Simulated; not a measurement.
# MgTe (P6_3mc): settings compared, part 2 of 2

The steps go on from the part before.

### Step 3. Relaxation of cell and atoms, BLYP+D4

The input, input.yaml:

```yaml
crystal:
  lattice:
    - [4.52, 0.0, 0.0]
    - [-2.26, 3.9144348251, 0.0]
    - [0.0, 0.0, 7.33]
  atoms:
    - { symbol: Te, position: [0.6666666667, 0.3333333333, 0.885] }
    - { symbol: Te, position: [0.3333333333, 0.6666666667, 0.385] }
    - { symbol: Mg, position: [0.6666666667, 0.3333333333, 0.5] }
    - { symbol: Mg, position: [0.3333333333, 0.6666666667, 0.0] }
hamiltonian:
  xc: blyp
  pseudopotentials: { kind: paw }
  dispersion: d4
kpoints:
  mp_grid: { grid: [7, 7, 4] }
scf:
  occupations: { method: fermi_dirac, width: 0.05 }
output:
  forces: true
  stress: true
  eigenvalues: true
  write_density: true
  write_potential: true
  elf: true
  volumetric_format: npy
relax:
  f_tol: 0.01
  max_steps: 40
  cell: { stress_tol: 0.05 }
```

Potentials or basis: built-in PAW.

On the command line:

```console
$ dft run input.yaml --threads 2 --pin off --max-ram 5632MiB --backend cpu --events-out ev --progress --plain --runs-dir out
```

Standard output:

```text
Warning: RAYON_NUM_THREADS=2 ignored (pool sized by the plan → 2); use --threads N
Engine: dft, aarch64-unknown-linux-gnu
Pseudopotentials: kind: paw
Pseudopotential: Te, paw, valence charge 16, recommended cutoff 420 eV (normal), Te.paw
Pseudopotential: Mg, paw, valence charge 10, recommended cutoff 420 eV (normal), Mg.paw
Functional definition: BLYP
  parameter beta = 0.0042
  parameter a = 0.04918
  parameter b = 0.132
  parameter c = 0.2533
[... 110 lines left out ...]
  k-point 1: bands = ["-70.3514", "-70.3514", "-37.2974", "-37.2973", "-37.2966", "-37.2966", "-37.2966", "-37.2966", "-30.0578", "-30.0576", "-30.0567", "-30.0567", "-30.0566", "-30.0566", "-30.0478", "-30.0478", "-30.0475", "-30.0475", "-5.3155", "-4.8887", "2.0120", "4.1301", "4.5138", "4.5138", "4.8485", "4.8485", "8.2212", "8.2649", "10.3885", "10.3885", "10.4721", "11.0424"]
  k-point 2: bands = ["-70.3514", "-70.3514", "-37.2974", "-37.2974", "-37.2966", "-37.2966", "-37.2966", "-37.2966", "-30.0577", "-30.0577", "-30.0566", "-30.0566", "-30.0566", "-30.0566", "-30.0476", "-30.0476", "-30.0476", "-30.0476", "-5.1149", "-5.1149", "2.9234", "2.9234", "4.6748", "4.6748", "4.6748", "4.6748", "8.5504", "8.5504", "10.6137", "10.6137", "10.6137", "10.6137"]
  k-point 23: bands = ["-70.3514", "-70.3514", "-37.2973", "-37.2973", "-37.2967", "-37.2967", "-37.2966", "-37.2966", "-30.0575", "-30.0575", "-30.0567", "-30.0567", "-30.0564", "-30.0564", "-30.0476", "-30.0476", "-30.0475", "-30.0475", "-4.6494", "-4.6494", "1.9633", "1.9633", "3.1400", "3.1400", "4.2617", "4.2617", "8.9301", "8.9301", "10.3237", "10.3237", "11.3912", "11.3912"]
--- Relaxed structure (4 steps of the walk, 4 accepted, 1 SCFs on fresh bases) ---
  F+E_penalty+E_count = -17854.17742055 eV   max|allowed force component| = 4.146e-4 eV/Å   (the final SCF, on the basis selected at the relaxed cell)
  cell:  # Å, volume = 131.9287 Å³
    - [4.534847213969808, -8.901340719825277e-34, 1.1465258107379534e-33]
    - [-2.267423606984904, 3.92729288957894, 1.0056952146104175e-18]
    - [2.0917120501780286e-33, 1.883221014645635e-18, 7.40769783053929]
  atoms:
    - { symbol: Te, position: [0.6666666666666665, 0.3333333333333333, 0.8802112505048233] }
    - { symbol: Te, position: [0.3333333333333333, 0.6666666666666666, 0.38021125050482335] }
    - { symbol: Mg, position: [0.6666666666666665, 0.3333333333333333, 0.5047887494951766] }
    - { symbol: Mg, position: [0.3333333333333333, 0.6666666666666666, 0.004788749495176591] }
```

rho_z.tsv:

```text
# z_ang	rho[e/angstrom^3]
# format = dft-planar-average/11
# lattice	4.534847214	-0.000000000	0.000000000
# lattice	-2.267423607	3.927292890	0.000000000
# lattice	0.000000000	0.000000000	7.407697831
# sites	4
# site	52	2.267423607	1.309097630	6.520338971
# site	52	-0.000000000	2.618195260	2.816490056
# site	12	2.267423607	1.309097630	3.739322525
# site	12	-0.000000000	2.618195260	0.035473609
0.000000	8.674193e-1
0.148154	7.706837e-1
0.296308	5.113716e-1
0.444462	2.567385e-1
0.592616	1.134614e-1
0.740770	6.328565e-2
[... 42 lines left out ...]
7.111390	6.055715e-1
7.259544	7.610165e-1
```

v_z.tsv:

```text
# z_ang	v_es[eV]	v_tot[eV]
# format = dft-planar-average/11
# xc	blyp
# density_cutoff_ev	1680
# datasets	Te=:simpson_from_first_knot:soft:shift=-281735	Mg=:simpson_from_first_knot:soft:shift=-909612
# lattice	4.534847214	-0.000000000	0.000000000
# lattice	-2.267423607	3.927292890	0.000000000
# lattice	0.000000000	0.000000000	7.407697831
# sites	4
# site	52	2.267423607	1.309097630	6.520338971
# site	52	-0.000000000	2.618195260	2.816490056
# site	12	2.267423607	1.309097630	3.739322525
# site	12	-0.000000000	2.618195260	0.035473609
0.000000	-1.141461e0	-9.804429e0
0.148154	7.483003e-2	-8.040758e0
0.296308	1.659060e0	-5.811248e0
0.444462	3.374905e0	-3.395402e0
0.592616	4.989022e0	-1.049851e0
0.740770	6.242414e0	8.854247e-1
[... 42 lines left out ...]
7.111390	-5.888324e-1	-1.001632e1
7.259544	-1.459797e0	-1.056370e1
```

It took 28 s on 2 threads of Arm Neoverse V2, shared host; peak memory 0.4 GiB.

Results:

| Quantity | Value |
| --- | --- |
| Free energy | -17854.1774 eV |
| Relaxed volume | 32.98 Å³/atom |
| Relaxed cell | a = 4.535 Å, b = 4.535 Å, c = 7.408 Å, α = 90.00°, β = 90.00°, γ = 120.00° |
| Space group after relaxing (to 0.05 Å) | P6_3mc (No. 186) |
| Energy gained by relaxing | 5.0 meV/atom |
| Ionic steps | 5 |
| Pressure after relaxing | 0.0 GPa |
| Band gap on the k mesh | 2.66 eV, direct |

Step by step:
```csv
step,energy change (eV),largest force (eV/Å),volume (Å³)
1,0.0000,0.2416,129.69
2,-0.0134,0.1547,132.73
3,-0.0195,0.0040,131.75
4,-0.0196,0.0004,131.93
5,-0.0198,0.0004,131.93
```

Final structure:
```
Te Mg
1.0
     4.53485    0.00000    0.00000
    -2.26742    3.92729    0.00000
     0.00000    0.00000    7.40770
Te Mg
2 2
Cartesian
  2.2674 1.3091 6.5203
  0.0000 2.6182 2.8165
  2.2674 1.3091 3.7393
  0.0000 2.6182 0.0355
```

Levels at points of the mesh, in eV from the valence-band top:
| k point | band 23 | band 24 | band 25 | band 26 | band 27 | band 28 | band 29 | band 30 |
| --- | --- | --- | --- | --- | --- | --- | --- | --- |
| (0.00, 0.00, 0.00) | -0.47 | -0.02 | 0.00 | 0.00 | 2.66 | 3.14 | 5.43 | 5.43 |
| (0.00, 0.00, -0.50) | -0.25 | -0.25 | -0.25 | -0.25 | 3.63 | 3.63 | 5.69 | 5.69 |

Caveat: odd divisions of the mesh miss points on the zone boundary, where band edges often lie, so the gap on the mesh can be too wide; the plane-wave basis is chosen anew once the cell has moved, so the energies of steps on either side of that aren't comparable; spin-orbit coupling is left out, which moves the levels of the heavy elements; the PAW data sets come from PBE, with cores solved anew for the run's functional, which leaves a small shift of forces and pressure. Zero-point motion and thermal expansion aren't in these numbers.

### Step 4. Single point, PBE

Changes to input.yaml since step 3:

```diff
@@ -11,5 +11,4 @@
 hamiltonian:
-  xc: blyp
+  xc: pbe
   pseudopotentials: { kind: paw }
-  dispersion: d4
 kpoints:
@@ -17,3 +16,3 @@
 scf:
-  occupations: { method: fermi_dirac, width: 0.05 }
+  occupations: { method: gaussian, width: 0.029 }
 output:
@@ -22,9 +21 @@
   eigenvalues: true
-  write_density: true
-  write_potential: true
-  elf: true
-  volumetric_format: npy
-relax:
-  f_tol: 0.01
-  max_steps: 40
-  cell: { stress_tol: 0.05 }
```

On the command line:

```console
$ dft run input.yaml --threads 2 --pin off --max-ram 5632MiB --backend cpu --events-out ev --progress --plain --runs-dir out
```

Run time: 4.6 s. Hardware: 2 threads of Arm Neoverse V2, shared host; peak memory 0.37 GiB.

The run converged. Its results:

```yaml
Free_energy: -17810.9792 eV
Pressure: 2.4 GPa
Largest_force: 0.233 eV/Å
Band_gap_on_the_k_mesh: 2.56 eV, direct
```

Forces in eV/Å, atoms in the order of the input:
```
Te   0.000  0.000 -0.233
Te   0.000  0.000 -0.233
Mg   0.000  0.000  0.233
Mg   0.000  0.000  0.233
```

Stress tensor (GPa, compression positive):
```
2.87 0.00 0.00
0.00 2.87 0.00
0.00 0.00 1.49
```

Levels at points of the mesh, in eV from the valence-band top:
```
            k point  band 23  band 24  band 25  band 26  band 27  band 28  band 29  band 30
 (0.00, 0.00, 0.00)    -0.65    -0.15    -0.15     0.00     2.56     2.92     5.22     5.22
(0.00, 0.00, -0.50)    -0.42    -0.42    -0.42    -0.42     3.46     3.46     5.46     5.46
```

Caveat: odd divisions of the mesh miss points on the zone boundary, where band edges often lie, so the gap on the mesh can be too wide; spin-orbit coupling is left out, which moves the levels of the heavy elements. PBE gaps usually lie below the measured ones, often by a third to a half.

### Step 5. Single point, PBE

Changes to input.yaml since step 4:

```diff
@@ -16,3 +16,3 @@
 scf:
-  occupations: { method: gaussian, width: 0.029 }
+  occupations: { method: gaussian, width: 0.03 }
 output:
@@ -21 +21,5 @@
   eigenvalues: true
+  write_density: true
+  write_potential: true
+  elf: true
+  volumetric_format: npy
```

On the command line:

```console
$ dft run input.yaml --threads 2 --pin off --max-ram 5632MiB --backend cpu --events-out ev --progress --plain --runs-dir out
```

Run time: 6.5 s. Hardware: 2 threads of Arm Neoverse V2, shared host; peak memory 0.38 GiB.

The run converged. Its results:

* Free energy: -17810.9792 eV
* Pressure: 2.4 GPa
* Largest force: 0.233 eV/Å
* Band gap on the k mesh: 2.56 eV, direct

Forces in eV/Å, atoms in the order of the input:
```
Te   0.000  0.000 -0.233
Te   0.000  0.000 -0.233
Mg   0.000  0.000  0.233
Mg   0.000  0.000  0.233
```

Stress tensor (GPa, compression positive):
```
2.87 0.00 0.00
0.00 2.87 0.00
0.00 0.00 1.49
```

Levels at points of the mesh, in eV from the valence-band top:
```
            k point  band 22  band 23  band 24  band 25  band 26  band 27  band 28  band 29  band 30  band 31
 (0.00, 0.00, 0.00)    -0.65    -0.65    -0.15    -0.15     0.00     2.56     2.92     5.22     5.22     5.64
(0.00, 0.00, -0.50)    -2.09    -0.42    -0.42    -0.42    -0.42     3.46     3.46     5.46     5.46     5.46
```

Caveat: odd divisions of the mesh miss points on the zone boundary, where band edges often lie, so the gap on the mesh can be too wide; spin-orbit coupling is left out, which moves the levels of the heavy elements.

### Step 6. Summary

```tsv
task	level	cell	smearing	gap on the mesh (eV)	pressure (GPa)	relaxed volume (Å³/atom)	largest force (eV/Å)
relaxation of cell and atoms	BLYP+D3(BJ)	relaxed	fermi-dirac 0.05 eV	2.80	0.0	32.04	-
relaxation of cell and atoms	BLYP+D4	relaxed	fermi-dirac 0.05 eV	2.66	0.0	32.98	-
single point	PBE	as given	gaussian 0.029 eV	2.56	2.4	-	0.23
single point	PBE	as given	gaussian 0.03 eV	2.56	2.4	-	0.23
```

Alike in all rows: potentials or basis built-in PAW; no spin polarisation; k mesh 7 × 7 × 4; cutoff (eV) 420.

Caveats: odd divisions of the mesh miss points on the zone boundary, where band edges often lie, so the gap on the mesh can be too wide; spin-orbit coupling is left out, which moves the levels of the heavy elements; the plane-wave basis is chosen anew once the cell has moved, so the energies of steps on either side of that aren't comparable (some runs); the PAW data sets come from PBE, with cores solved anew for the run's functional, which leaves a small shift of forces and pressure (some runs).

Total energies depend on the potentials used, so only differences within one code and one set of settings carry meaning.
